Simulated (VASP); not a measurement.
Crystal: BaSn5.

```
Ba Sn
1.0
     5.38735    0.00000    0.00000
    -2.69367    4.66558    0.00000
     0.00000    0.00000    7.31306
Ba Sn
1 5
Direct
  0.00000 0.00000 0.50000
  0.66667 0.33333 0.79599
  0.00000 0.00000 0.00000
  0.66667 0.33333 0.20401
  0.33333 0.66667 0.20401
  0.33333 0.66667 0.79599
```

The cell is a database's computed one.

```yaml
Program: VASP 6.6.1
Task: relaxation of cell and atoms
Functional: PBEsol
Potentials_or_basis: VASP PAW PBE potentials, release 64 (Ba_sv, Sn_d)
Cutoff: 600 eV
k_mesh: 9 × 9 × 5
Occupations: methfessel-paxton, width 0.1 eV
Spin: no spin polarisation
```

At the start: pressure -1.7 GPa; volume 30.64 Å³/atom.

Task: How do energy, volume and symmetry change on relaxing?

Result: Over 9 steps the energy falls by 9.8 meV/atom and the volume is 29.17 Å³/atom (-4.8 %); space group P6/mmm (No. 191, to 0.05 Å).

The path:
| step | energy change (eV) | largest force (eV/Å) | pressure (GPa) | volume (Å³) |
| --- | --- | --- | --- | --- |
| 1 | 0.0000 | 0.0553 | -1.74 | 183.81 |
| 2 | -0.0419 | 0.1943 | 0.44 | 175.08 |
| 3 | -0.0440 | 0.1448 | 0.03 | 176.57 |
| 4 | -0.0486 | 0.1266 | 0.02 | 176.25 |
| 5 | -0.0570 | 0.0718 | 0.02 | 175.29 |
| 6 | -0.0464 | 0.0380 | 0.12 | 173.32 |
| 7 | -0.0578 | 0.0533 | 0.05 | 174.87 |
| 8 | -0.0581 | 0.0377 | -0.12 | 175.15 |
| 9 | -0.0586 | 0.0030 | -0.03 | 175.02 |

Final structure:
```cif
data_structure
_symmetry_space_group_name_H-M 'P 1'
_symmetry_Int_Tables_number 1
_cell_length_a 5.3477
_cell_length_b 5.3477
_cell_length_c 7.0669
_cell_angle_alpha 90.000
_cell_angle_beta 90.000
_cell_angle_gamma 120.000
_cell_volume 175.02
loop_
_atom_site_label
_atom_site_type_symbol
_atom_site_fract_x
_atom_site_fract_y
_atom_site_fract_z
_atom_site_occupancy
Ba1 Ba 0.00000 0.00000 0.50000 1
Sn1 Sn 0.66667 0.33333 0.79094 1
Sn2 Sn 0.00000 0.00000 0.00000 1
Sn3 Sn 0.66667 0.33333 0.20906 1
Sn4 Sn 0.33333 0.66667 0.20906 1
Sn5 Sn 0.33333 0.66667 0.79094 1
```

Caveat: the PAW data sets were made with another functional, which shifts forces and pressure a little.

Run time: the PBEsol cell relaxation behind this (6 atoms in its input) took 6.6 min on 4 MPI ranks of Intel Xeon 6975P-C (Granite Rapids). Launch command: `mpirun -np 4 vasp_std > vasp.out`. The host was shared with other jobs, which can slow a run.
